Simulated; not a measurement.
Crystal: GdCu.

```
Gd Cu
1.0
     3.50200    0.00000    0.00000
     0.00000    3.50200    0.00000
     0.00000    0.00000    3.50200
Gd Cu
1 1
Direct
  0.50000 0.50000 0.50000
  0.00000 0.00000 0.00000
```

Base run:

```yaml
Program: an electronic-structure code
Functional: PBE
Potentials_or_basis: built-in PAW
Cutoff: "420 eV (not typed: the program's choice for these potentials)"
k_mesh: 8 × 8 × 8
Occupations: fermi-dirac, width 0.05 eV
Spin: no spin polarisation
```

Its results: band gap on the k mesh none (metal or under the smearing width); pressure -0.9 GPa.

Problem. The run is repeated on the same cell with these changes: k mesh from 8 × 8 × 8 to 6 × 6 × 6; spin from no spin polarisation to non-collinear spin, random start. What comes out?

Solution. Band gap on the k mesh none (metal or under the smearing width); pressure 0.9 GPa; net moment 7.03 μB per cell.

Several settings changed at once, so the effect can't be laid on one alone.

Caveats: without U or exact exchange the f levels are misplaced, which can close gaps and shift moments and volumes; spin-orbit coupling is left out, which moves the levels of the heavy elements (some runs).

Of two timed runs behind this (PBE single point; inputs of 2 atoms), the shorter needed 1.6 s of wall time and the longer 5.8 s, on 2 threads of Intel Xeon Platinum 8259CL (Skylake/Cascade Lake). The hosts were shared, so the times are rough. The program was a development build.
